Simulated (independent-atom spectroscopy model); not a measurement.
# Cr4FeCuS8: what X-rays and electrons would show

What would one expect for Cr4FeCuS8? Wanted: its core-loss edges, its fluorescence spectrum, its X-ray refractive index and its thin-foil X-ray spectrum.

Program: independent-atom spectroscopy model, version 2. Model: independent atoms, textbook formulas over atomic cross sections; no chemical shifts or fine structure; level and line energies, yields and scattering factors come from tables. All values are calculated, but those marked as tabulated.

## 1. The sample

| Property | Result |
| --- | --- |
| formula | Cr4FeCuS8 |
| density | 3.989 g/cm³ (from a deposited cell) |
| molar mass | 583.86 g/mol |
| atoms per volume | 57.6 per nm³ |

```tsv
element	atoms (%)	mass (%)
Cr	28.6	35.6
Fe	7.1	9.6
Cu	7.1	10.9
S	57.1	43.9
```

## 2. Energy-loss signals

Model: core-loss signal of a thin specimen = atoms x partial cross section (first Born, Dirac-Hartree-Slater continuum), each subshell from its own tabulated edge; single scattering, no white lines; K, p, d and f edges from 35 to 3200 eV, the lower partner alone where a pair is split widely.

Input values:

```json
{
  "elements": ["Cr", "Fe", "Cu", "S"],
  "counts": [4, 1, 1, 8],
  "density": 3.989,
  "beam_energy": 80,
  "collection_angle": 10,
  "window": 50
}
```

Units: density in g/cm³, beam_energy in keV, collection_angle in mrad, window in eV.

## 3. X-ray fluorescence of a thick sample

Model: primary fluorescence of a thick sample under monochromatic X-rays (Sherman equation, cascade cross sections of xraylib); no secondary enhancement or detector response; lines over 1 keV and 0.3 percent, close pairs merged; depth is the 1/e depth of the way in and out.

Input values:

```json
{
  "elements": ["Cr", "Fe", "Cu", "S"],
  "counts": [4, 1, 1, 8],
  "density": 3.989,
  "photon_energy": 12.0,
  "incidence_angle": 90,
  "take_off_angle": 30
}
```

Units: density in g/cm³, photon_energy in keV, incidence_angle in degrees, take_off_angle in degrees.

## 4. Optical constants in the X-ray range

Model: refractive index n = 1 - delta + i beta from Henke atomic scattering factors, independent atoms (rough under about 100 eV); 1/e length of the intensity, critical angle sqrt(2 delta) where beta is under 0.3 delta.

Input values:

```json
{
  "elements": ["Cr", "Fe", "Cu", "S"],
  "counts": [4, 1, 1, 8],
  "density": 3.989,
  "photon_energy": [183.3, 193.0, 271.0, 1050.0, 1070.0, 1740.0, 4510.8, 9251.7, 12398.4]
}
```

Units: density in g/cm³, photon_energy in eV.

## 5. EDX spectrum in the electron microscope

Model: thin-foil X-ray emission: photons = atoms x relativistic binary-encounter-Bethe cross section (averaged denominator) with Coster-Kronig feeding x tabulated yield and branching; no absorption or detector response; main K, L (from Ca) and M (from Gd) lines over 0.5 percent, close pairs merged.

Input values:

```json
{
  "elements": ["Cr", "Fe", "Cu", "S"],
  "counts": [4, 1, 1, 8],
  "density": 3.989,
  "beam_energy": 80.0,
  "range_end": 40
}
```

Units: density in g/cm³, beam_energy in keV, range_end in keV.

**Question.** What will these runs give? Wanted: strongest loss edge; strongest fluorescence line; depth of that line; strongest thin-foil line.

**Answer**, as computed:

```
                   quantity                value
        strongest loss edge      S L23, 162.5 eV
strongest fluorescence line  Cr Kα1+2, 5.412 keV
         depth of that line              5.80 μm
           δ, β at 12398 eV   5.21e-06, 1.93e-07
     1/e length at 12398 eV              41.3 μm
       critical angle there               0.185°
   strongest thin-foil line   S Kα1+2, 2.307 keV
```

**Reading.** The strongest feature of the loss spectrum is S L23 at 162.5 eV. With 57 % of the atoms, S carries 51 % of the listed signal. Cr M23 and Fe M23 lie only 10 eV apart and may overlap, as may others. In the fluorescence the strongest is Cr Kα1+2 at 5.412 keV; Cr gives 47 % of the summed signal with 29 % of the atoms. Cu Kα1+2 follows closely at 82 %. The 1/e length at 12398 eV is 800 times that at 183.3 eV. The strongest feature of the thin-foil spectrum is S Kα1+2 at 2.307 keV. With 57 % of the atoms, S carries 39 % of the listed signal. Cr Lβ1 and Fe Lα1+2 lie only 120 eV apart and may overlap, as may others. These are estimates from free-atom data; close to edges a real sample differs.
